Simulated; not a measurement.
# GaP: forces, levels, charges and fields

One self-consistent run on GaP (a database entry, slightly rescaled), nothing relaxed, to see its forces and stress, its levels, and how its atoms share the electrons.

Program: an electronic-structure code. Level of theory: DFT, r2SCAN, no spin polarisation, plane waves, PAW. These are calculated values, not measurements.

**What was measured.**

“Stacking defects in GaP nanowires: Electronic structure and optical properties”, 2018, arxiv:1810.01194 quotes, for a bulk crystal of GaP at 10 K: band gap 2.34 eV (indirect).

The runs below are set against these values where they give the same quantity.

**1. The cell**

It takes space group F-43m (No. 216, cubic). Conventional cell: a = 5.415 Å, b = 5.415 Å, c = 5.415 Å, α = 90.00°, β = 90.00°, γ = 90.00°. Around Ga (site symmetry -43m) lie 4 P at 2.34 Å. P (site symmetry -43m) is surrounded by 4 Ga at 2.34 Å.

Coordinates:

```cif
data_structure
_symmetry_space_group_name_H-M 'P 1'
_symmetry_Int_Tables_number 1
_cell_length_a 3.8293
_cell_length_b 3.8293
_cell_length_c 3.8293
_cell_angle_alpha 60.000
_cell_angle_beta 60.000
_cell_angle_gamma 60.000
_cell_volume 39.71
loop_
_atom_site_label
_atom_site_type_symbol
_atom_site_fract_x
_atom_site_fract_y
_atom_site_fract_z
_atom_site_occupancy
Ga1 Ga 0.00000 0.00000 0.00000 1
P1 P 0.25000 0.25000 0.25000 1
```

It is a restart: the density comes from an earlier run on this cell.

**2. The calculation**

File input.yaml:

```yaml
crystal:
  lattice:
    - [0.0, 2.707741, 2.707741]
    - [2.707741, 0.0, 2.707741]
    - [2.707741, 2.707741, 0.0]
  atoms:
    - { symbol: Ga, position: [0.0, 0.0, 0.0] }
    - { symbol: P, position: [0.25, 0.25, 0.25] }
  symmetry: { tolerance: 0.0003 }
kpoints:
  mp_grid: { grid: [8, 8, 8], shift: [0, 0, 0] }
  band_path:
    path:
      - [0.0, 0.0, 0.0]
      - [-0.5, -0.5, 0.0]
      - [-0.375, -0.375, 0.25]
      - [-0.375, 0.0, 0.375]
      - [0.0, 0.0, 0.0]
      - [0.0, 0.0, 0.5]
      - [-0.5, -0.25, 0.25]
      - [-0.5, -0.5, 0.0]
    npoints: 8
magnetization:
  spin_polarized: false
scf:
  occupations: { method: gaussian, width: 0.0134 }
  lower_state_search: "off"
  max_iter: 200
hamiltonian:
  pseudopotentials: { kind: paw }
  xc: r2scan
basis:
  ecutwfc: 500
  fft_grid_basis: typed
output:
  forces: true
  stress: true
  eigenvalues: true
  bader: true
  populations: true
  elf: true
  write_potential: true
  volumetric_format: npy
  dos:
    e_range: [-12, 8]
    de: 0.05
    projected: { site_lists: { Ga: [Ga], P: [P] } }
checkpoint:
  read: saved_state
```

What it wrote:

```text
Warning: RAYON_NUM_THREADS=1 ignored (pool sized by the plan → 1); use --threads N
Engine: dft, aarch64-unknown-linux-gnu
Pseudopotentials: kind: paw
Pseudopotential: Ga, paw, valence charge 13, recommended cutoff 500 eV (meta_gga), Ga.paw
Pseudopotential: P, paw, valence charge 5, recommended cutoff 500 eV (meta_gga), P.paw
Functional definition: r2SCAN
  parameter k0 = 0.174
  parameter k1 = 0.065
  parameter a1 = 4.9479
  exchange = r2scan_x(k0 = k0, k1 = k1, a1 = a1)
  correlation = r2scan_c
Crystal: 2 atoms, lattice volume = 39.706 Å³
Basis set: ecut = 500 eV, 965 PW (Γ), exchange–correlation on 120×120×120 points (64 copies of the dense FFT grid, shifted against one another)
Bands: 13, of which v1, the nominal top of the filled ones, is band 9 counted from 1 (8 counted from 0)
Symmetry: 24 space group operations
Space group: F-43m (ITA 216), of the structure as read, at distance tolerance 1.0e-3 Å
k-points: 29 of 512 (time reversal used)
Non-local potential: Ga, projectors of the file, l = 0: 2, l = 1: 2, l = 2: 3, l = 3: 1
Non-local potential: P, projectors of the file, l = 0: 2, l = 1: 2, l = 2: 2
PAW form: soft (Blöchl's): semilocal exchange-correlation on the pseudo side does not see the compensation charge
PAW frozen core: Ga, regenerated for the run's functional (the file was generated under x = pbe(κ = 0.804, μ = 0.2195149727645171), c = pbe(β = 0.06672455060314922))
PAW frozen core: P, regenerated for the run's functional (the file was generated under x = pbe(κ = 0.804, μ = 0.2195149727645171), c = pbe(β = 0.06672455060314922))
PAW one-centre angular grid: Ga, 590 points (default); XC on 160 Gauss nodes
PAW one-centre angular grid: P, 302 points (default); XC on 160 Gauss nodes
Initial density: read from a saved state, or passed on in memory by an earlier SCF of this step, an earlier step, the calling program or the single point that the run made first
Initial wavefunctions: pseudopotential atomic-orbital guess
Functional: x = r2scan, c = r2scan; τ floored in thin density (d = 2e-4 eV/Å³)
iter 1 solved again at ethr=2.50e-6 eV; its pass at ethr=3.10e-3 eV (dr2=4.50e-4 eV) is discarded
SCF iter   1: F=-4550.478334 eV  HF=-4550.477946 eV  |F-HF|=3.89e-4  |Δ(HF+E_count)|=         —  Δρ=8.82e-4  dr2=1.62e-4  dr2_τ=2.32e-4  ethr=2.50e-6  ⟨swp⟩=2.6  Hψ=3754  notcnv=0
preconditioner: auto → none  [insulator: Δε(μ)=1.858 eV  Ē_g=16.349 eV  σ=0.013 eV  W_gap=1.00  n_scr=14 (ndim 8)  ℏωp=25.0 eV  f_vac=0.011  D(μ)=0.00/eV (n_scr^D=0)  ε∞_Penn≈3.3]
SCF iter   2: F=-4550.478413 eV  HF=-4550.478387 eV  |F-HF|=2.54e-5  |Δ(HF+E_count)|=   4.41e-4  Δρ=4.28e-4  dr2=1.67e-5  dr2_τ=3.03e-6  ethr=9.02e-7  ⟨swp⟩=2.6  Hψ=859  notcnv=0
SCF iter   3: F=-4550.478414 eV  HF=-4550.478409 eV  |F-HF|=5.43e-6  |Δ(HF+E_count)|=   2.13e-5  Δρ=1.79e-4  dr2=3.51e-6  dr2_τ=4.93e-7  ethr=9.30e-8  ⟨swp⟩=2.0  Hψ=645  notcnv=0
SCF iter   4: F=-4550.478415 eV  HF=-4550.478415 eV  |F-HF|=1.59e-7  |Δ(HF+E_count)|=   6.51e-6  Δρ=4.28e-5  dr2=2.20e-7  dr2_τ=1.84e-8  ethr=1.95e-8  ⟨swp⟩=2.0  Hψ=638  notcnv=0
SCF iter   5: F=-4550.478415 eV  HF=-4550.478415 eV  |F-HF|=4.57e-10  |Δ(HF+E_count)|=   3.09e-7  Δρ=4.93e-6  dr2=3.40e-9  dr2_τ=2.89e-10  ethr=5.56e-10  ⟨swp⟩=10.6  Hψ=2930  notcnv=0
SCF 1 converged in 5 iterations: F = -4550.478415 eV  dr2 = 3.40e-9
NSCF: frozen V_eff on 57 k-points
SCF converged after 5 iterations
Free energy (F): -4550.478415 eV
Harris-Foulkes:  -4550.478415 eV  (|F-HF|=4.57e-10)
Internal energy: -4550.478415 eV  (E = F + TS)
E sigma→0 (E₀):  -4550.478415 eV
Fermi energy:    8.080146 eV
--- Per-component energies (eV) ---
  E_band       = -64.016148
  E_kinetic    = 186.122687
  E_local      = -2189.730180  (includes V_loc(G=0)·N_el)
  E_nonlocal   = 460.434038
  E_hartree    = 1015.560987
  E_xc         = -121.328097
  E_vxc        = -125.306344  (∫ρ·V_xc dr)
  E_paw        = -2579.661024  (= ΣΔE_a)
  E_vpaw       = -432.693646  (= ΣTr[D̂ρ^β])
  E_aug_tail   = -0.000046  (compensation charges beyond the density's cutoff)
  E_vtau       = 6.033321  (kinetic-family band-sum trace: ∫τ·v_τ [+ j·A + Jᵃ·Aᵃ] dr)
  E_ewald      = -1321.132868
  E_core_change = -0.743912  (= ΣΔE_core)
  E_smearing   = -0.000000  (= −TS)
  E_closure    = 0.000000  (closes the sum)
  Σ components = -4550.478415   (vs F -4550.478415, Δ=0.00e0)
--- Forces (eV/Å), atoms counted from 1 ---
  atom   1  Ga     0.00000000    -0.00000000    -0.00000000
  atom   2  P     -0.00000000    -0.00000000    -0.00000000
  max |Σ_I F_I| component: 7.40e-17 eV/Å
--- Stress (GPa, compression-positive) ---
        1.818377      -0.000000      -0.000000
       -0.000000       1.818377       0.000000
       -0.000000       0.000000       1.818377
  P = ⅓ Tr σ = 1.8184 GPa (18.184 kbar)
--- Band table (eV; the first three rows and the last of 29) ---
  k-point 0: bands = ["-7.8731", "-7.8731", "-7.8731", "-7.7541", "-7.7541", "-6.0300", "7.1481", "7.1481", "7.1481", "9.6853", "11.3145", "11.3145", "11.3145"]
  k-point 1: bands = ["-7.8913", "-7.8677", "-7.8677", "-7.7541", "-7.7541", "-5.8105", "5.5164", "6.9015", "6.9015", "10.1512", "11.6898", "11.6898", "12.0631"]
  k-point 2: bands = ["-7.9295", "-7.8561", "-7.8561", "-7.7527", "-7.7527", "-5.1920", "3.1337", "6.4368", "6.4368", "9.7640", "12.2258", "12.2258", "14.1487"]
  k-point 28: bands = ["-7.9938", "-7.8272", "-7.8041", "-7.7717", "-7.7441", "-2.7370", "0.3207", "3.3405", "3.5083", "12.1865", "12.5300", "13.6872", "13.7899"]
--- Löwdin populations: 2 sites ---
  site symbol       q [e]
     0     Ga     12.9311
     1      P      5.0140
  spilling = 0.003047 (of n_electrons = 18.000000)
--- Bader charges: 2 sites ---
  site symbol  charge [e]  shift [e]
     0     Ga      0.9138     0.0022
     1      P     -0.9138     0.0022
  estimated error of the sums over rays = 4.9e-4 e
```

Run time: 22 s. Hardware: 1 thread of an Arm CPU, shared host; peak memory 0.42 GiB.

**3. How far from equilibrium**

All forces vanish by the symmetry of the sites.

Diagonalising the stress gives 1.82, 1.82, 1.82 GPa, so P = 1.82 GPa (positive in compression).

**4. Band structure**

From bands.tsv, levels at the corners of the path, in eV from the valence-band top on the mesh:

| point | band 7 | band 8 | band 9 | band 10 | band 11 | band 12 |
| --- | --- | --- | --- | --- | --- | --- |
| Γ | 0.00 | 0.00 | 0.00 | 2.54 | 4.17 | 4.17 |
| X | -7.05 | -2.87 | -2.87 | 1.87 | 2.07 | 11.46 |
| U | -6.83 | -4.19 | -2.42 | 2.45 | 5.22 | 8.84 |
| K | -6.83 | -4.19 | -2.42 | 2.45 | 5.22 | 8.84 |
| Γ | 0.00 | 0.00 | 0.00 | 2.54 | 4.17 | 4.17 |
| L | -6.97 | -1.20 | -1.20 | 2.11 | 5.03 | 5.03 |
| W | -6.83 | -3.81 | -3.64 | 5.04 | 5.38 | 6.54 |
| X | -7.05 | -2.87 | -2.87 | 1.87 | 2.07 | 11.46 |

The same bands between the corners:

```
distance (1/Å)  band 9  band 10
          0.00    0.00     2.54
          0.29   -0.69     3.35
          0.58   -1.80     2.43
          0.87   -2.59     1.86
          1.16   -2.87     1.87
          1.26   -2.84     1.97
          1.37   -2.76     2.08
          1.47   -2.61     2.24
          1.57   -2.42     2.45
          1.75   -2.64     3.20
          1.93   -2.93     4.49
          2.10   -2.64     3.20
          2.28   -2.42     2.45
          2.59   -1.60     3.29
          2.90   -0.71     3.76
          3.20   -0.15     3.36
          3.51    0.00     2.54
          3.76   -0.25     3.00
          4.01   -0.71     2.62
          4.27   -1.07     2.24
          4.52   -1.20     2.11
          4.72   -1.43     2.90
          4.93   -2.07     3.88
          5.13   -2.93     4.49
          5.34   -3.64     5.04
          5.48   -3.54     4.18
          5.63   -3.29     3.03
          5.77   -3.01     2.19
          5.92   -2.87     1.87
```

**5. Total and projected density of states**

States per cell by energy window, from dos.tsv and pdos.tsv (tetrahedra; eV from the Fermi level):

```csv
from,to,total,Ga s,Ga p,P s,P p
-5.5,-5.0,0.10,0.02,0.01,0.01,0.05
-5.0,-4.5,0.56,0.03,0.18,0.02,0.33
-4.5,-4.0,0.56,0.03,0.17,0.02,0.33
-4.0,-3.5,0.70,0.02,0.22,0.01,0.44
-3.5,-3.0,0.73,0.02,0.21,0.01,0.48
-3.0,-2.5,0.70,0.01,0.19,0.01,0.48
-2.5,-2.0,0.60,0.01,0.15,0.00,0.43
-2.0,-1.5,0.28,0.00,0.06,0.00,0.21
-1.5,-1.0,0.10,0.00,0.02,0.00,0.08
-1.0,-0.5,0.00,0.00,0.00,0.00,0.00
-0.5,0.0,0.00,0.00,0.00,0.00,0.00
0.0,0.5,0.00,0.00,0.00,0.00,0.00
0.5,1.0,0.00,0.00,0.00,0.00,0.00
1.0,1.5,0.10,0.02,0.04,0.02,0.02
1.5,2.0,0.37,0.08,0.12,0.05,0.07
2.0,2.5,0.92,0.22,0.26,0.12,0.22
2.5,3.0,0.74,0.15,0.20,0.07,0.21
```

On the mesh the valence top lies at -0.93 eV and the conduction bottom at 0.93 eV on this scale. The bands computed are complete only to about 3.2 eV above the Fermi level.

**6. Atomic charges**

By element, from the tables in the log (a charge is positive for electrons lost): Löwdin charges also hold the electrons that the projection spills.

| element | atoms | Bader charge (e) | Bader volume (Å³) | Löwdin charge (e) |
| --- | --- | --- | --- | --- |
| Ga | 1 | +0.91 | 14.5 | +0.07 |
| P | 1 | -0.91 | 25.2 | -0.01 |

**7. Real-space fields**

Maps in the plane spanned by b and c at height 0.000 along a (axes of the input's cell), one cell: b runs left to right (12 points from zero), c bottom to top (12 points), 60° apart. These are the smooth PAW fields, not the true ones near the nuclei.

Valence density. Ten steps from '0' (0.03 e/Å³) to '9' (52.70 e/Å³), finer at the low end (step k begins (100^(k/10) - 1)/99 of the way up):
```
773100000013
232100000001
111100000000
011100000000
001100000000
001110000000
001111000000
001111100000
111111111111
211111111123
731100001137
972100000127
```

ELF. Ten even steps from '0' (0.02) to '9' (1.00):
```
000223333220
101221101122
222221000012
555553100013
578875300003
578887531013
577777753113
578767875222
258877885222
125887885210
002577775200
901255555210
```

Atoms within 0.2 Å of the plane, in fractions of b and c: Ga at (0.00, 0.00).

At the density minimum on some short contacts:

| contact | length (Å) | minimum at (fraction) | density (e/Å³) | ELF |
| --- | --- | --- | --- | --- |
| Ga1–P2 | 2.345 | none clear | – | – |

**8. What came out**

| quantity | value |
| --- | --- |
| largest force | 0.000 eV/Å |
| pressure | 1.8 GPa |
| formation energy (elements from separate runs) | -0.52 eV/atom |
| gap (mesh and path) | 1.81 eV, indirect |
| least direct gap | 2.54 eV |
| Bader charges | Ga +0.91, P -0.91 e |

**Reading.** The levels show a gap of 1.81 eV, with the least direct gap at 2.54 eV; within 0.7 eV of the edges the states project mainly on P p (81 %) and Ga p (16 %) below and Ga p (36 %), Ga s (18 %) and P p (17 %) above. Gaps from semilocal functionals tend to lie below the measured ones. Set against separate runs on the elements (alpha-Ga (Cmce), P black phosphorus), it forms at -0.52 eV per atom, so it is bound against them, though other compounds may compete. The pressure of 1.8 GPa says the cell is too small. Ga loses most charge (+0.91 e on average) and P gains most (-0.91 e).

A measured gap of GaP is 2.34 eV (indirect; 10 K; quoted in “Stacking defects in GaP nanowires: Electronic structure and optical properties”, 2018, arxiv:1810.01194); the calculated 1.81 eV misses it by -22.6 %. The calculation is for zero temperature, without spin-orbit coupling, at a pressure of 1.8 GPa, and reads a Kohn-Sham gap on the points sampled.
